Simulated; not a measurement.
Zone-centre phonons of YHg at 5 GPa: input and output

Method: DFT PBEsol, scalar-relativistic, plane waves, PAW.

Launched with:
```bash
dft run input.yaml --threads 1 --pin off --max-ram 3072MiB --backend cpu --events-out ev --progress --plain --runs-dir out
```

Input (bare energies are in eV):
```yaml
crystal:
  lattice:
    - [3.593420907, 0.0, 0.0]
    - [0.0, 3.593420907, 0.0]
    - [0.0, 0.0, 3.593420907]
  atoms:
    - { symbol: "Y", position: [0.5, 0.5, 0.5] }
    - { symbol: Hg, position: [0.0, 0.0, 0.0] }
basis:
  ecutwfc: 420
kpoints:
  mp_grid: { grid: [12, 12, 12] }
hamiltonian:
  xc: pbesol
scf:
  occupations: { method: fermi_dirac, width: 0.15 }
output:
  eigenvalues: true
phonons:
  method: dfpt
  eigenvectors: true
```

The end of the output:
```
--- Phonons (Γ-DFPT): 2 representative perturbations + reference, on 196 of 1728 k-points (Σ response iterations 6) ---
  k mesh reduced under 8 symmetry operations, with k and −k counted as one. Each operation leaves every solved perturbation unchanged. A smaller set is not used because it would not reduce the number of displacements ...
  ASR residual: 5.956e-4 → 0.000e0 eV/Å²; symmetrization residual: 2.157e-5 eV/Å²
  ASR residual per site (eV/Å²): 5.96e-4 9.74e-5
  Γ frequencies (cm⁻¹): 0.00 0.00 0.00 118.45 118.45 118.45
  non-analytic LO–TO correction: not included (Born effective charges unavailable; polar crystals: no LO–TO splitting at Γ)
```

It took 57 s on 1 thread of Arm Neoverse V1, with other jobs on the host, peak memory 0.75 GiB.

In a metal, frequencies and elastic constants depend on the k mesh and the smearing, soft modes and shear constants most. Spin–orbit coupling is left out, which can shift energies with elements as heavy as these. Other phases may be more stable at this pressure.